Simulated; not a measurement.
# From barrier to diffusion: B in In

Level of theory: DFT PBE, scalar-relativistic, plane waves, PAW. Run with 420 eV cutoff, 4×4×4 k-mesh, shifted by half a step, Gaussian smearing of 0.10 eV, no spin polarisation.

Host crystal, relaxed:

```xyz
1
Lattice="-1.6939 1.6939 2.3939 1.6939 -1.6939 2.3939 1.6939 1.6939 -2.3939" Properties=species:S:1:pos:R:3 pbc="T T T"
In    0.0000    0.0000    0.0000
```

In a supercell of 16 host sites, interstitial B hops to an equivalent place, moving 3.35 Å. Climbing-image nudged elastic band at fixed cell; the order of the saddle wasn't checked, and the small cell leaves errors of about a tenth of an eV.

```csv
image,path (Å),E − E(0) (eV)
0,0.00,0.000
1,0.78,0.157
2,1.57,0.285
3,2.21,0.277
4,2.85,0.269
5,3.50,0.113
6,4.14,0.000
```

Problem. What are the barriers forward and back, and what attempt frequency does the shape suggest?

Solution. Forward 0.28 eV, back 0.28 eV, the ends being level. For a sinusoidal profile E_b sin²(πx/l), with the B atom alone moving, ν = (1/l)√(E_b/2m) = 3.4×10¹² s⁻¹, within an order of magnitude of the customary 10¹³ s⁻¹; a true prefactor needs the vibrations at the minimum and at the saddle.

Problem. With ν = 10¹³ s⁻¹, give the forward jump rate along this one path, the wait 1/k for that jump, the diffusivity D ≈ l²k and the distance √(Dt) covered in an hour at 300, 600 and 1000 K, taking the host as solid throughout.

Solution. k = ν exp(−E_b/k_BT):
| T (K) | k (1/s) | wait (s) | D (cm²/s) | √(Dt) in 1 h (nm) |
| --- | --- | --- | --- | --- |
| 300 | 1.7×10⁸ | 6.0×10⁻⁹ | 1.9×10⁻⁷ | 2.6×10⁵ |
| 600 | 4.1×10¹⁰ | 2.5×10⁻¹¹ | 4.6×10⁻⁵ | 4.1×10⁶ |
| 1000 | 3.7×10¹¹ | 2.7×10⁻¹² | 4.1×10⁻⁴ | 1.2×10⁷ |

D = l²k holds for six equivalent jumps in three dimensions (z l²k/6) and is a scale otherwise. Long-range transport needs a connected net of such jumps, and traps slow it. D is that of an interstitial already there. An error of 0.1 eV in the barrier changes k by a factor of 48 at 300 K and 3.2 at 1000 K.

Cost: 1 run of about 2.1 core-hours, on Arm Neoverse V2 (shared hosts).